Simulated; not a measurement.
Set up this calculation, as the native input.

* Task: single point
* Functional: PBEsol
* Potentials or basis: built-in PAW
* Cutoff: 420 eV (not typed: the program's choice for these potentials)
* k mesh: 9 × 9 × 5
* Occupations: fermi-dirac, width 0.05 eV
* Spin: no spin polarisation

TiSeS:

```xyz
3
Lattice="3.4883 0.0000 0.0000 -1.7441 3.0209 0.0000 0.0000 0.0000 6.1819" Properties=species:S:1:pos:R:3 pbc="T T T"
Se    1.7661    0.9718    1.5081
Ti   -0.0115    1.9844    6.1415
S     0.0058    0.0735    4.7668
```

The cell comes from a database or a generator and needn't be the stable form of this composition.

The cell isn't the ideal one: atoms moved at random, drawn with an rms of 0.05 Å.

One way to write it, as run:

input.yaml

```yaml
crystal:
  lattice:
    - [3.4882679803, 0.0, 0.0]
    - [-1.7441339901, 3.0209286861, 0.0]
    - [0.0, 0.0, 6.18189375]
  atoms:
    - { symbol: Se, position: [0.66713, 0.321694, 0.243962] }
    - { symbol: Ti, position: [0.325148, 0.65687, 0.993458] }
    - { symbol: S, position: [0.013826, 0.02434, 0.771097] }
hamiltonian:
  xc: pbesol
  pseudopotentials: { kind: paw }
kpoints:
  mp_grid: { grid: [9, 9, 5] }
scf:
  occupations: { method: fermi_dirac, width: 0.05 }
output:
  forces: true
  stress: true
  eigenvalues: true
  write_density: true
  write_potential: true
  elf: true
  volumetric_format: npy
```

Potentials or basis: built-in PAW.

The run is started by

```sh
$ dft run input.yaml --threads 2 --pin off --max-ram 5632MiB --backend cpu --events-out ev --progress --plain --runs-dir out
```

It gave:

```
Pressure               : -2.5 GPa
Largest force          : 0.643 eV/Å
Band gap on the k mesh : none (metal or under the smearing width)
```

Caveat: the PAW data sets come from PBE, with cores solved anew for the run's functional, which leaves a small shift of forces and pressure.

Wall time 18 s on 2 threads of Arm Neoverse V2, on a shared host, peak memory 0.52 GiB.
